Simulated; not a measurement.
Input of a run:

The input input.yaml:

```yaml
crystal:
  lattice:
    - [4.02, 0.0, 0.0]
    - [0.0, 4.02, 0.0]
    - [0.0, 0.0, 4.02]
  atoms:
    - { symbol: Ba, position: [0.0, 0.0, 0.0] }
    - { symbol: Fe, position: [0.5, 0.5, 0.5], spin: 3.0 }
    - { symbol: O, position: [0.5, 0.0, 0.5] }
    - { symbol: O, position: [0.0, 0.5, 0.5] }
    - { symbol: O, position: [0.5, 0.5, 0.0] }
hamiltonian:
  xc: pbe
  pseudopotentials: { kind: paw }
  dispersion: d4
magnetization:
  spin_polarized: true
kpoints:
  mp_grid: { grid: [7, 7, 7] }
scf:
  occupations: { method: fermi_dirac, width: 0.05 }
output:
  forces: true
  stress: true
  write_density: true
  write_potential: true
  elf: true
  volumetric_format: npy
relax:
  f_tol: 0.01
  max_steps: 40
  cell: { stress_tol: 0.05 }
```

Potentials or basis: built-in PAW.

Command:

```bash
$ dft run input.yaml --threads 2 --pin off --max-ram 5632MiB --backend cpu --events-out ev --progress --plain --runs-dir out
```

What does it give for the net moment?

3.81 μB per cell.

Estimate the relaxed volume.

12.17 Å³/atom.

Estimate the absolute moment.

3.86 μB per cell.

The path:
```
step  energy change (eV)  largest force (eV/Å)  volume (Å³)
   1              0.0000                0.0000        64.96
   2             -0.1208                0.0000        61.53
   3             -0.1255                0.0000        60.90
   4             -0.1253                0.0000        60.97
   5             -0.1145                0.0000        60.97
   6             -0.1150                0.0000        60.84
   7             -0.1147                0.0000        60.84
```

Caveat: the plane-wave basis is chosen anew once the cell has moved, so the energies of steps on either side of that aren't comparable; the pressure holds a Pulay correction of +0.6 GPa for the finite cutoff; a cell with one magnetic atom can't hold antiferromagnetic order, which such compounds often take; pairwise dispersion overbinds metals, which lowers pressure and volume. The run has no spin-orbit coupling, so splittings on Ba are missing.

Cost: the PBE+D4 cell relaxation behind this (5 atoms in its input) needed 8.4 s of wall time on 2 threads of AMD EPYC 9R45 (Zen 5), with a peak memory of 0.47 GiB. The host was shared with other jobs. The program was a development build.
